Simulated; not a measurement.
# Hf$_{2}$N$_{2}$O (Cc), clamped-ion strain scan

The calculation used an electronic-structure code, DFT PBEsol, scalar-relativistic, plane waves, PAW. Settings: plane waves to 420 eV, k-mesh 6×6×6 (Γ-centred), Gaussian smearing 0.05 eV. Spin–orbit coupling is left out, which matters for the heavy elements here. No spin polarisation. Energies are free energies at this smearing, counted from the undisturbed cell; pressure is positive in compression.

Zero of the scan (relaxed at this level; it needn't be the usual structure):

```yaml
crystal:
  lattice:
    - [4.65695, -2.74761, 0.00292]
    - [4.65695, 2.74761, 0.00292]
    - [-3.19543, 0.00000, 4.84732]
  atoms:
    - { symbol: Hf, position: [0.67035, 0.13432, 0.42702] }
    - { symbol: Hf, position: [0.84969, 0.37114, 0.07080] }
    - { symbol: Hf, position: [0.13432, 0.67035, 0.92702] }
    - { symbol: Hf, position: [0.37114, 0.84969, 0.57080] }
    - { symbol: N, position: [0.04058, 0.94903, 0.73537] }
    - { symbol: N, position: [0.94903, 0.04058, 0.23537] }
    - { symbol: N, position: [0.54531, 0.74574, 0.25305] }
    - { symbol: N, position: [0.74574, 0.54531, 0.75305] }
    - { symbol: O, position: [0.25167, 0.44218, 0.26375] }
    - { symbol: O, position: [0.44218, 0.25167, 0.76375] }
```

The cell is strained by ε times the Voigt pattern (1, 1, 0, 0, 0, 0) (xx, yy, zz, yz, xz, xy; engineering shear) with fractional coordinates fixed.

```csv
ε,ΔE (meV/atom)
-0.1500,1481.0
-0.1125,762.2
-0.0750,310.2
-0.0375,71.1
0.0000,0.0
0.0375,59.9
0.0750,220.3
0.1125,456.3
0.1312,595.8
0.1500,747.7
```

Problem. Predict the gap on the mesh (eV) at each point.

Solution.
```csv
ε,gap on the mesh (eV)
-0.1500,2.20
-0.1125,2.45
-0.0750,2.52
-0.0375,2.50
0.0000,2.38
0.0375,2.25
0.0750,2.07
0.1125,1.65
0.1312,1.45
0.1500,1.25
```

Cost: 10 runs of about 6.5 core-minutes in all, on Intel Xeon 6975P-C (Granite Rapids) (shared hosts).